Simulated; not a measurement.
## AlRh: the effect of dispersion

AlRh:

```xyz
2
Lattice="2.9773 0.0000 0.0000 0.0000 2.9773 0.0000 0.0000 0.0000 2.9773" Properties=species:S:1:pos:R:3 pbc="T T T"
Rh    1.4887    1.4887    1.4887
Al    0.0000    0.0000    0.0000
```

The cell comes from a database or a generator and needn't be the stable form of this composition.

Alike in all runs:

* Program: an electronic-structure code
* Task: relaxation of cell and atoms
* Functional: PBEsol
* Potentials or basis: built-in PAW
* Cutoff: 420 eV (not typed: the program's choice for these potentials)
* k mesh: 9 × 9 × 9
* Occupations: fermi-dirac, width 0.05 eV
* Spin: no spin polarisation

Each run relaxes the cell or the atoms first.

```tsv
dispersion	relaxed volume (Å³/atom)	relaxed volume (Å³/atom)
none	13.12	13.12
D3(BJ)	12.74	12.74
D4	?	?
```

**Question.** What does the run with dispersion D4 give?

**Answer.** Relaxed volume 12.87 Å³/atom; relaxed volume 12.87 Å³/atom.

Caveats: the plane-wave basis is chosen anew once the cell has moved, so the energies of steps on either side of that aren't comparable; the PAW data sets come from PBE, with cores solved anew for the run's functional, which leaves a small shift of forces and pressure; pairwise dispersion overbinds metals, which lowers pressure and volume (some runs).

Wall-clock times with 2 atoms in the input: PBEsol cell relaxation, 2 s; PBEsol+D3(BJ) cell relaxation, 2.5 s; PBEsol+D4 cell relaxation, 3.8 s. They ran on 2 threads of Arm Neoverse V2. This isn't a like-for-like benchmark. The hosts were shared with other jobs. The program was a development build.
